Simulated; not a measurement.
# KGaH₄: which input changes reach the field gradients?

Cell: a structure deposited in the COD.

```cif
data_KGaH4
_symmetry_space_group_name_H-M 'Pnma'
_symmetry_Int_Tables_number 62
_cell_length_a 8.9870
_cell_length_b 5.6130
_cell_length_c 7.2620
_cell_angle_alpha 90.000
_cell_angle_beta 90.000
_cell_angle_gamma 90.000
loop_
_atom_site_label
_atom_site_type_symbol
_atom_site_symmetry_multiplicity
_atom_site_Wyckoff_symbol
_atom_site_fract_x
_atom_site_fract_y
_atom_site_fract_z
K K 4 c 0.1886 0.2500 0.1537
Ga Ga 4 c 0.5689 0.2500 0.8110
H9 H 4 c 0.6805 0.2500 0.9641
H13 H 8 d 0.4224 0.9737 0.3108
H21 H 4 c 0.4133 0.2500 0.8864
```

One atom of each set is listed.

Reference run. The numbers come from a DFT calculation (PBE, plane waves and PAW, scalar-relativistic, 420 eV cutoff, Γ-centred 3×5×4 k-points, Fermi–Dirac smearing 0.02 eV).

It gives V_zz (10²¹ V/m²) Ga -2.71 (η 0.64), H21 1.50 (η 0.00), K 0.37 (η 0.80), among others. Each of these runs changes the input as listed (caps on SCF iterations aside):

A. kpoints.mp_grid.grid: [3, 5, 4] → [1, 2, 1]; hamiltonian.xc: pbe → revpbe; scf.mixing.algorithm: not typed → broyden; scf.mixing.beta: not typed → 0.2; scf.mixing.ndim: not typed → 4
B. scf.occupations: {method: fermi_dirac, width: 0.02} → {method: fixed}

Problem. How does each run end, and how far do the gradients move?

Solution. 

```tsv
run	Ga V_zz (η)	H21 V_zz (η)	K V_zz (η)	largest change of a gradient tensor, all atoms	note
A	-2.72 (0.62)	1.51 (0.00)	-0.81 (0.60)	0.60	converged; another functional; mesh coarser than the reference's; on K the largest value lies along another axis
B	-2.71 (0.64)	1.50 (0.00)	0.37 (0.81)	0.00	converged
```

Run A moves them most, on K (V_zz from 0.37 to -0.81). Run B holds fixed occupations, which suit only a cell with a gap, which doesn't reach the result here.

Run A changes kpoints.mp_grid.grid, hamiltonian.xc together, so the table can't tell their shares apart.

On the reference run: At this cell the principal stresses reach 5 GPa in size with PBE, which can matter for small gradients. The largest force is 1.5 eV/Å, so the atoms aren't at the calculated equilibrium and relaxing them would move these values.

Time and hardware: 3 timed runs behind this (inputs of 24 atoms) took 8.2 to 45 s of wall time each, on one thread of Arm Neoverse V1. Launch command: `dft run input.yaml --threads 1 --pin off --max-ram 3072MiB --backend cpu --events-out ev --progress --plain --runs-dir out`. The hosts were shared, and the program was a development build.
